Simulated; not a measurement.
MnS:

```
CELL_PARAMETERS angstrom
0.00000 2.47346 2.47346
2.47346 0.00000 2.47346
2.47346 2.47346 0.00000
ATOMIC_POSITIONS crystal
Mn 0.00000 0.00000 0.00000
S 0.75000 0.75000 0.75000
```

The cell is a database's computed one.

```yaml
Program: an electronic-structure code
Task: relaxation of cell and atoms
Functional: PBEsol
Potentials_or_basis: built-in PAW
Cutoff: "420 eV (not typed: the program's choice for these potentials)"
k_mesh: 9 × 9 × 9
Occupations: fermi-dirac, width 0.05 eV
Spin: collinear spin, ferromagnetic start
Starting_moments: "[4.0, 0.0] μB"
Hubbard_terms: Mn d U = 1 eV
```

At the start: volume 15.13 Å³/atom.

**Question.** How do energy, volume and symmetry change on relaxing?

**Answer.** It ends after 11 steps and the volume is 21.87 Å³/atom (+44.5 %); space group F-43m (No. 216, to 0.05 Å); moment 4.99 μB per cell.

The path:
```tsv
step	energy change (eV)	largest force (eV/Å)	volume (Å³)
1	0.0000	0.0000	30.27
2	-0.3386	0.0000	33.00
3	-0.7120	0.0000	37.92
4	-0.8436	0.0000	43.30
5	-0.8443	0.0000	42.86
6	-0.8444	0.0000	42.94
7	-0.8716	0.0000	42.94
8	-0.8744	0.0000	43.61
9	-0.8745	0.0000	43.75
10	-0.8746	0.0000	43.75
11	-0.8746	0.0000	43.75
```

Final structure:
```xyz
2
Lattice="0.0000 2.7967 2.7967 2.7967 0.0000 2.7967 2.7967 2.7967 0.0000" Properties=species:S:1:pos:R:3 pbc="T T T"
Mn    0.0000    0.0000    0.0000
S     4.1950    4.1950    4.1950
```

Caveat: the magnetic or orbital state may not be the lowest; the electronic state changed during the relaxation; the volume moved by over 15 %; the plane-wave basis is chosen anew once the cell has moved, so the energies of steps on either side of that aren't comparable; a cell with one magnetic atom can't hold antiferromagnetic order, which such compounds often take; the PAW data sets come from PBE, with cores solved anew for the run's functional, which leaves a small shift of forces and pressure.

Run time: the PBEsol+U cell relaxation behind this (2 atoms in its input) took 33 s of wall time on 2 threads of Arm Neoverse V1, with a peak memory of 0.38 GiB. Command: `dft run input.yaml --threads 2 --pin off --max-ram 5632MiB --backend cpu --events-out ev --progress --plain --runs-dir out`. The host was shared, and the program was a development build.
